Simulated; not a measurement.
Starting structure, Ni put at a top Si site (Si2Mo, I4/mmm (No. 139), (0 0 1) face):

```xyz
7
Lattice="3.1901 0.0000 0.0000 0.0000 3.1901 0.0000 0.0000 0.0000 25.4908" Properties=species:S:1:pos:R:3 pbc="T T T"
Si    0.0000    0.0000    8.5000
Mo    1.5950    1.5950    9.7901
Si    0.0000    0.0000   11.0801
Si    1.5950    1.5950   12.3381
Mo    0.0000    0.0000   13.6431
Si    1.5950    1.5950   14.8378
Ni    1.5950    1.5950   17.1978
```

Computed with DFT PBEsol, scalar-relativistic, plane waves, PAW. Cutoff 420 eV; k points 9×9×1 on the computed 7-atom cell (Γ-centred); Gaussian smearing, width 0.10 eV; collinear spin from starting moments 0 0 0 0 0 0 2 μB. A dipole correction removes the field between periodic images along c.

Atoms 1, 2, 3 (counted from 1) are held. The cell is fixed. Force threshold 0.03 eV/Å.

Task: Where does it end?

Result: The energy falls by 0.261 eV in 5 steps, to:

```xyz
7
Lattice="3.1901 0.0000 0.0000 0.0000 3.1901 0.0000 0.0000 0.0000 25.4908" Properties=species:S:1:pos:R:3 pbc="T T T"
Si    0.0000    0.0000    8.5000
Mo    1.5950    1.5950    9.7901
Si    0.0000    0.0000   11.0801
Si    1.5950    1.5950   12.3548
Mo    0.0000    0.0000   13.6333
Si    1.5950    1.5950   14.9158
Ni    1.5950    1.5950   17.0174
```

The end is the local minimum or symmetric point that this start leads to. The slab is only 6.5 Å thick, so the energy isn't converged with thickness.

Cost: 1 run of about 4 core-minutes, on Intel Xeon Platinum 8488C (Sapphire Rapids) (shared hosts).